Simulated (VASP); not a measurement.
# CsH (Pm-3m) in VASP: a series of runs

The runs below take CsH through single point, with PBE.

Everything below comes from runs of VASP 6.6.1. Logs are shortened: lines on timing, memory, paths and dates and some standing lists are left out, and cuts for length are marked.

## (1) Starting point

It takes space group Pm-3m (No. 221, cubic). Conventional cell: a = 3.818 Å, b = 3.818 Å, c = 3.818 Å, α = 90.00°, β = 90.00°, γ = 90.00°. Cs (site symmetry m-3m) is surrounded by 8 H at 3.31 Å. Around H (site symmetry m-3m) lie 8 Cs at 3.31 Å.

The cell comes from a database or a generator and needn't be the stable form of this composition.

## (2) Single point, PBE

The input, INCAR:

```
ADDGRID = F ; ALGO = Normal
EDIFF = 1E-6 ; ENCUT = 700
GGA = PE ; ISIF = 2
ISMEAR = 0 ; LASPH = T
LCHARG = F ; LREAL = F
LWAVE = F ; NBANDS = 12
NELM = 100 ; PREC = Accurate
SIGMA = 0.05
```

The input, KPOINTS:

```
k-points
0
Gamma
  4 4 4
```

The input, POSCAR:

```
CsH
1.0
    3.8184085400      0.0000000000      0.0000000000
    0.0000000000      3.8184085400      0.0000000000
    0.0000000000      0.0000000000      3.8184085400
Cs H
1 1
Direct
    0.0000000000      0.0000000000      0.0000000000
    0.5000000000      0.5000000000      0.5000000000
```

Potentials or basis: VASP PAW PBE potentials, release 64 (Cs_sv, H).

Run with:

```
$ cat potpaw_PBE.64/Cs_sv/POTCAR potpaw_PBE.64/H/POTCAR > POTCAR
$ mpirun -np 1 vasp_std > vasp.out
```

OUTCAR:

```text
EDIFF = 1E-6
   ENCUT = 700
   GGA = PE
   ISIF = 2
   ISMEAR = 0
   LASPH = T
   LREAL = F
   NELM = 100
   PREC = Accurate

 Found     10 irreducible k-points:

 Following reciprocal coordinates:
            Coordinates               Weight
  0.000000  0.000000  0.000000      1.000000
  0.250000  0.000000  0.000000      6.000000
  0.500000  0.000000  0.000000      3.000000
  0.250000  0.250000  0.000000     12.000000
  0.500000  0.250000  0.000000     12.000000
  0.500000  0.500000  0.000000      3.000000
   k-points           NKPTS =     10   k-points in BZ     NKDIM =     10   number of bands    NBANDS=     12
   number of dos      NEDOS =    301   number of ions     NIONS =      2
   total plane-waves  NPLWV =  46656
   dimension x,y,z NGX =    36 NGY =   36 NGZ =   36
   dimension x,y,z NGXF=    72 NGYF=   72 NGZF=   72
   ions per type =               1   1
   NGX,Y,Z   is equivalent  to a cutoff of  15.67, 15.67, 15.67 a.u.
   NGXF,Y,Z  is equivalent  to a cutoff of  31.35, 31.35, 31.35 a.u.
 SYSTEM =  unknown system
   PREC   = accura    normal or accurate (medium, high low for compatibility)
   ISTART =      0    job   : 0-new  1-cont  2-samecut
   ICHARG =      2    charge: 1-file 2-atom 10-const
   ISPIN  =      1    spin polarized calculation?
   LNONCOLLINEAR =      F non collinear calculations
   LSORBIT =      F    spin-orbit coupling
   LASPH  =      T    aspherical Exc in radial PAW
   ENCUT  =  700.0 eV  51.45 Ry    7.17 a.u.   8.24  8.24  8.24*2*pi/ulx,y,z
   NELM   =    100;   NELMIN=  2; NELMDL= -5     # of ELM steps
   EDIFF  = 0.1E-05   stopping-criterion for ELM
   LREAL  =      F    real-space projection
   EDIFFG = 0.1E-04   stopping-criterion for IOM
   NSW    =      0    number of steps for IOM
   IBRION =     -1    ionic relax: 0-MD 1-quasi-New 2-CG
   NFREE  =      0    steps in history (QN), initial steepest desc. (CG)
   ISIF   =      2    stress and relaxation
   ISYM   =      2    0-nonsym 1-usesym 2-fastsym
   POTIM  = 0.5000    time-step for ionic-motion
   TEBEG  =    0.0;   TEEND  =   0.0 temperature during run
   PSTRESS=    0.0 pullay stress
   NELECT =      10.0000    total number of electrons
   NUPDOWN=      -1.0000    fix difference up-down
   EMIN   =  10.00;   EMAX   =-10.00  energy-range for DOS
   EFERMI =   0.00;   METHOD = LEGACY
   ISMEAR =     0;   SIGMA  =   0.05  broadening in eV -4-tet -1-fermi 0-gaus
   EFERMI_NEDOS =   21; number of points for ismear=-14 and -15
   IALGO  =     38    algorithm
   IMIX   =      4    mixing-type and parameters
     AMIX     =   0.40;   BMIX     =  1.00
     AMIX_MAG =   1.60;   BMIX_MAG =  1.00
  volume/ion in A,a.u.               =      27.84       187.85
  Fermi-wavevector in a.u.,A,eV,Ry     =   0.923689  1.745519 11.608509  0.853201
  Thomas-Fermi vector in A             =   2.049353
   LORBIT       =      0    0 simple, 1 ext, 2 COOP (PROOUT), +10 PAW based schemes
   GGA     = PE    functional components
   LHFCALC =     F    Hartree Fock is set to
   AEXX    =    0.0000 exact exchange contribution
   IVDW    =     0    specifies the selected vdW correction
   LEPSILON=     F    determine dielectric tensor
   LRPA    =     F    only Hartree local field effects (RPA)
 non-spin polarized calculation
 Gauss-broadening in eV      SIGMA  =   0.05
  energy-cutoff  :      700.00
  volume of cell :       55.67
 maximum number of plane-waves:      2360
 NGX is ok and might be reduce to    36
   NGX = 17   NGY = 17   NGZ = 17

 number of electron      10.0000000 magnetization

 number of electron       9.9999998 magnetization

 Free energy of the ion-electron system (eV)
  ---------------------------------------------------
  ext. energy  EPLUGINS =         0.00000000
  ---------------------------------------------------
  free energy    TOTEN  =        -4.44353193 eV

  energy without entropy =       -4.44353193  energy(sigma->0) =       -4.44353193

 E-fermi :   0.9356     XC(G=0):  -7.9412

 val. band max:        0.7095308560   @ k =   0.5000   0.5000   0.5000
 cond. band min:       3.3425142494   @ k =   0.5000   0.0000   0.0000
 fundamental gap:      2.6329833933
 Fermi energy:         0.9356192847

 k-point     1 :       0.0000    0.0000    0.0000
  band No.  band energies     occupation
      1     -21.1332      2.00000
      2      -7.2116      2.00000
      3      -7.2116      2.00000
      4      -7.2116      2.00000
      5      -1.2719      2.00000
      6       4.0520      0.00000
      7       4.0520      0.00000
      8       7.8492      0.00000
      9      10.0907      0.00000
     10      10.0907      0.00000
     11      10.0907      0.00000
     12      11.1155      0.00000

 k-point     2 :       0.2500    0.0000    0.0000
  band No.  band energies     occupation
      1     -21.0569      2.00000
      2      -8.0414      2.00000
      3      -7.1360      2.00000
      4      -7.1360      2.00000
      5      -0.4871      2.00000
      6       4.3943      0.00000
      7       4.4792      0.00000
      8       7.6572      0.00000
      9       7.8501      0.00000
     10       7.8501      0.00000
     11      10.2934      0.00000
     12      12.0305      0.00000

 k-point     3 :       0.5000    0.0000    0.0000
  band No.  band energies     occupation
      1     -20.9780      2.00000
      2      -8.7157      2.00000
      3      -7.0578      2.00000
      4      -7.0578      2.00000
      5       0.4476      2.00000
      6       3.3425      0.00000
      7       4.8328      0.00000
      8       6.7869      0.00000
      9       6.7869      0.00000
     10      10.3794      0.00000
     11      10.5222      0.00000
     12      11.2108      0.00000

 k-point     4 :       0.2500    0.2500    0.0000
  band No.  band energies     occupation
      1     -20.9825      2.00000
      2      -7.9717      2.00000
      3      -7.8637      2.00000
      4      -7.0637      2.00000
      5      -0.1720      2.00000
      6       4.3355      0.00000
      7       6.0024      0.00000
      8       6.5608      0.00000
      9       7.9266      0.00000
     10       8.1611      0.00000
     11       8.6350      0.00000
     12      10.4536      0.00000

 k-point     5 :       0.5000    0.2500    0.0000
  band No.  band energies     occupation
      1     -20.9055      2.00000
      2      -8.5670      2.00000
      3      -7.7874      2.00000
      4      -6.9890      2.00000
      5      -0.0284      2.00000
      6       4.3088      0.00000
      7       6.2633      0.00000
      8       6.2815      0.00000
      9       7.1760      0.00000
     10       8.7475      0.00000
     11       9.5729      0.00000
     12      11.3542      0.00000

 k-point     6 :       0.5000    0.5000    0.0000
  band No.  band energies     occupation
      1     -20.8307      2.00000
      2      -8.4056      2.00000
      3      -8.4056      2.00000
      4      -6.9182      2.00000
      5      -0.5401      2.00000
      6       5.1230      0.00000
      7       6.9997      0.00000
      8       7.5406      0.00000
      9       7.5406      0.00000
     10       7.7065      0.00000
     11       7.7065      0.00000
     12      12.1181      0.00000

 [... further k-points ...]

------------------------ aborting loop because EDIFF is reached ----------------------------------------

  FORCE on cell =-STRESS in cart. coord.  units (eV):
  Direction    XX          YY          ZZ          XY          YZ          ZX
  --------------------------------------------------------------------------------------
  -------------------------------------------------------------------------------------
  Total        0.1594856      0.1594856      0.1594856      0.0000000      0.0000000     -0.0000000
  in kB        4.5897048      4.5897048      4.5897048      0.0000000      0.0000000     -0.0000000
  external PRESSURE =       4.5897048 kB  Pullay stress =       0.0000000 kB

 VOLUME and BASIS-vectors are now :
 -----------------------------------------------------------------------------
  energy-cutoff  :      700.00
  volume of cell :       55.67
      direct lattice vectors                 reciprocal lattice vectors
     3.818408540  0.000000000  0.000000000     0.261889211  0.000000000  0.000000000
     0.000000000  3.818408540  0.000000000     0.000000000  0.261889211  0.000000000
     0.000000000  0.000000000  3.818408540     0.000000000  0.000000000  0.261889211

 POSITION                                       TOTAL-FORCE (eV/Angst)
 -----------------------------------------------------------------------------------
      0.00000      0.00000      0.00000         0.000000      0.000000      0.000000
      1.90920      1.90920      1.90920         0.000000      0.000000      0.000000
 -----------------------------------------------------------------------------------
    total drift:                                0.000000      0.000000      0.000000

  FREE ENERGIE OF THE ION-ELECTRON SYSTEM (eV)
  ---------------------------------------------------
  free  energy   TOTEN  =        -4.4435319303 eV

  energy  without entropy=       -4.4435319303  energy(sigma->0) =       -4.44353193
```

Run time: 9.1 s. Hardware: 1 thread of Intel Xeon Platinum 8488C (Sapphire Rapids), shared host; peak memory 0.2 GiB.

These settings aren't checked as converged: the numbers below hold their error.

Results:

| Quantity | Value |
| --- | --- |
| Free energy | -4.4435 eV |
| Pressure | 0.5 GPa |
| Band gap on the k mesh | 2.63 eV, indirect (least direct gap 2.72 eV) |

Caveat: spin-orbit coupling is left out, which moves the levels of the heavy elements.

## (3) Single point, PBE

INCAR: that of step 2 with these lines changed.

```diff
@@ -1,3 +1,3 @@
 ADDGRID = F ; ALGO = Normal
-EDIFF = 1E-6 ; ENCUT = 700
+EDIFF = 1E-6 ; ENCUT = 450
 GGA = PE ; ISIF = 2
```

The input, KPOINTS:

```
k-points
0
Gamma
  5 5 5
```

POSCAR is that of step 2.

Potentials or basis: VASP PAW PBE potentials, release 64 (Cs_sv, H).

Run with:

```
$ cat potpaw_PBE.64/Cs_sv/POTCAR potpaw_PBE.64/H/POTCAR > POTCAR
$ mpirun -np 1 vasp_std > vasp.out
```

Wall time 4.9 s (1 thread of Intel Xeon Platinum 8488C (Sapphire Rapids), shared host); peak memory 0.14 GiB.

These settings aren't checked as converged: the numbers below hold their error.

Results:

| Item | Value |
| --- | --- |
| Free energy | -4.4448 eV |
| Pressure | 0.4 GPa |
| Band gap on the k mesh | 3.33 eV, indirect (least direct gap 3.41 eV) |

Caveat: spin-orbit coupling is left out, which moves the levels of the heavy elements; an odd mesh through Γ misses points on the zone boundary, where band edges often lie.

[end of part 1 of 3]
